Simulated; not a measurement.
Crystal: BaMn2Sb2.

```
Ba Sb Mn
1.0
    -2.26515    2.26515    6.47191
     2.26515   -2.26515    6.47191
     2.26515    2.26515   -6.47191
Ba Sb Mn
1 2 2
Direct
  0.00000 0.00000 0.00000
  0.36377 0.36377 0.00000
  0.63623 0.63623 0.00000
  0.25000 0.75000 0.50000
  0.75000 0.25000 0.50000
```

The cell is a database's computed one.

Base run:

| Item | Value |
| --- | --- |
| Program | unnamed code |
| Functional | PBE |
| Potentials or basis | built-in PAW |
| Cutoff | 420 eV (not typed: the program's choice for these potentials) |
| k mesh | 7 × 7 × 7 |
| Occupations | fermi-dirac, width 0.05 eV |
| Spin | collinear spin, ferromagnetic start |
| Starting moments | [0.0, 0.0, 0.0, 3.0, 3.0] μB |
| Fixed moment | 6 μB |

Its results: pressure -2.6 GPa; site moments Ba -0.05; Sb -0.11; Mn +3.14 μB; largest force 0.426 eV/Å.

**Question.** After a change of settings the same cell gave: pressure -7.7 GPa; site moments Ba -0.08; Sb -0.10; Mn +1.31 μB; largest force 1.351 eV/Å. Which change was it?
A. fixed moment from 6 μB to 4 μB; moments at the start from [0.0, 0.0, 0.0, 3.0, 3.0] to [0.0, 0.0, 0.0, 2.0, 2.0]
B. fixed moment from 6 μB to 8 μB; moments at the start from [0.0, 0.0, 0.0, 3.0, 3.0] to [0.0, 0.0, 0.0, 4.0, 4.0]
C. fixed moment from 6 μB to 16 μB; moments at the start from [0.0, 0.0, 0.0, 3.0, 3.0] to [0.0, 0.0, 0.0, 8.0, 8.0]
D. fixed moment from 6 μB to 2 μB; moments at the start from [0.0, 0.0, 0.0, 3.0, 3.0] to [0.0, 0.0, 0.0, 1.0, 1.0]

**Answer.** D.

Caveats: the total moment is fixed, so each spin has its own Fermi level; only a ferromagnetic start was run, and an antiferromagnetic order may lie lower in energy; the thresholds are loose for stress; forces of over 1 eV/Å show positions far from the minimum, so gaps and moduli don't describe the material at rest (some runs).

Timing: 7 timed runs behind this (PBE single point; inputs of 5 atoms) took 18 to 34 s of wall time each (median 23 s), on 2 threads of Arm Neoverse V2. Launch command: `dft run input.yaml --threads 2 --pin off --max-ram 5632MiB --backend cpu --events-out ev --progress --plain --runs-dir out`. The hosts were shared, and the program was a development build.
